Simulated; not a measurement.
**AlGaN2: enthalpy against pressure**

AlGaN2, P3m1, a = 3.143 Å, c = 5.093 Å. The structure is a Materials Project entry; whether it is the stable form wasn't checked. The program: r2SCAN, PAW, 500 eV, Γ-centred 12×12×6 mesh on 4 atoms, Gaussian smearing 0.02 eV; no spin polarisation. Cell and atoms are relaxed at each pressure, and no other structure is tried, so the rows at high pressure may lie past a change of phase. y is the enthalpy over the state at zero pressure; there V0 = 10.895 Å³/atom. The pressures are the targets, met within 0.06 GPa.

```tsv
P (GPa)	y (eV/atom)
-3.0	-0.2055
0.0	0.0000
3.0	0.2025
8.0	?
15.0	0.9866
30.0	1.9179
60.0	3.6590
```

Problem. Fit y = c1 P + c2 P² + c3 P³ to the other rows, say what c1 and c2 mean, and predict the missing value.

Solution. Least squares on the rows shown. y = 0.067918 P − 0.00015055 P² + 5.8276×10⁻⁷ P³. Since dH/dP = V, c1 is V0: 0.067918 eV/GPa × 160.2 = 10.880 Å³ against 10.895; c2 = −V0/(2B0) gives B0 = 226 GPa, where a Birch–Murnaghan fit to the volumes of the same runs (not shown) gives 205 GPa: a cubic over this range folds the higher terms into c2. At P = 8.0 the fit asked for gives 0.5340 eV/atom. The run gave 0.5340 eV/atom, the same to the digits shown.

Run times: 13 of the runs behind this (inputs of 4 atoms) took 19 to 77 s of wall time each (median 38 s), on one thread of Arm Neoverse V1 or Intel Xeon Platinum 8488C (Sapphire Rapids). Of these: r2SCAN cell relaxation, 38 s. The hosts were shared, and the program was a development build.
